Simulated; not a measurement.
# P3N5, one structure, two calculations

Cell: an entry of the Crystallography Open Database (COD) whose atoms were relaxed with PBE, the cell held.

Space group Cc (No. 9); a = 8.1208, b = 5.8343, c = 9.1600 Å, β = 115.81°.

```
site  Wyckoff  site symmetry       x       y       z
  P1       4a              1  0.5031  0.0221  0.0026
  P3       4a              1  0.6356  0.7017  0.3115
  P5       4a              1  0.3636  0.2969  0.1971
  N7       4a              1  0.9939  0.0050  0.2667
  N9       4a              1  0.6473  0.8656  0.4524
 N11       4a              1  0.3697  0.1534  0.0555
 N13       4a              1  0.6404  0.8502  0.1519
 N15       4a              1  0.3534  0.1310  0.3472
```

One atom of each set is listed; the run and its k-mesh use a cell of 16 atoms with edges of 5.00, 5.00, 9.16 Å.

First run. All values are calculated (DFT, PBE, plane waves and PAW, scalar-relativistic, 420 eV cutoff, Γ-centred 6×6×4 k-points, Fermi–Dirac smearing 0.02 eV), not measured.

```
site  V_zz (10²¹ V/m²)     η
  P1             -4.86  0.61
  P3              4.28  0.96
  P5              4.39  0.84
  N7              7.25  0.38
  N9              6.03  0.30
 N11              6.25  0.23
 N13             -8.02  0.01
 N15             -7.93  0.03
```

Second run. The same atoms and settings, except that the functional is r2SCAN and the cutoff is 500 eV.

(1) What does the second run give?

Answers

(1) 

```json
{"site": "P1", "V_zz": "-5.05", "η": "0.57", "change of V_zz": "-0.19"}
{"site": "P3", "V_zz": "4.59", "η": "0.92", "change of V_zz": "+0.31"}
{"site": "P5", "V_zz": "4.68", "η": "0.81", "change of V_zz": "+0.29"}
{"site": "N7", "V_zz": "7.30", "η": "0.38", "change of V_zz": "+0.05"}
{"site": "N9", "V_zz": "6.07", "η": "0.31", "change of V_zz": "+0.04"}
{"site": "N11", "V_zz": "6.28", "η": "0.24", "change of V_zz": "+0.03"}
{"site": "N13", "V_zz": "-8.20", "η": "0.02", "change of V_zz": "-0.18"}
{"site": "N15", "V_zz": "-8.11", "η": "0.04", "change of V_zz": "-0.18"}
```

The largest change of V_zz is on P3, from 4.28 to 4.59. In per cent, |V_zz| changes by +4 to +7 on P, +1 to +2 on N (all sites that start above 0.5).

The database positions were far from equilibrium, so the relaxed structure may not be the compound's real one.
For the first run: At this cell the principal stresses reach 5 GPa in size with PBE, which can matter for small gradients.
For the second run: The largest force is 0.3 eV/Å, so the atoms aren't at the calculated equilibrium and relaxing them would move these values.

Timing: of two timed runs behind this (inputs of 16 atoms), the shorter needed 91 s of wall time and the longer 2.7 min, on one thread of Intel Xeon Platinum 8375C (Ice Lake). Launch command: `dft run input.yaml --threads 1 --pin off --max-ram 2560MiB --backend cpu --events-out ev --progress --plain --runs-dir out`. The hosts were shared, and the program was a development build.
